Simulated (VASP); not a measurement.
The system is LuAs.

```
Lu As
1.0
     0.00000    2.83819    2.83819
     2.83819    0.00000    2.83819
     2.83819    2.83819    0.00000
Lu As
1 1
Direct
  0.50000 0.50000 0.50000
  0.00000 0.00000 0.00000
```

The cell is a database's computed one.

Base run:

| Quantity | Value |
| --- | --- |
| Program | VASP 6.6.1 |
| Functional | MS2 |
| Potentials or basis | VASP PAW PBE potentials, release 64 (Lu, As) |
| Cutoff | 520 eV |
| k mesh | 8 × 8 × 8 |
| Occupations | fermi-dirac, width 0.05 eV |
| Spin | no spin polarisation |

Its results: pressure -2.4 GPa.

Task: After a change of settings the same cell gave: pressure -11.1 GPa. Which change was it?
A. functional from MS2 to revTPSS
B. functional from MS2 to PBE; occupations from fermi-dirac, width 0.05 eV to gaussian, width 0.012 eV
C. functional from MS2 to LAK; further incar settings from ALGO = Normal; EDIFF = 1e-06 to ALGO = Normal; EDIFF = 1e-06; NBANDS = 22

Result: A.

Caveats: the PAW data sets were made with another functional, which shifts forces and pressure a little.

Timing: 6 timed runs behind this (inputs of 2 atoms) needed 57 s to 13 min of wall time each (median 5.7 min), on one MPI rank of Intel Xeon Platinum 8259CL (Skylake/Cascade Lake) or Intel Xeon Platinum 8375C (Ice Lake). The hosts were shared with other jobs, which can slow a run.
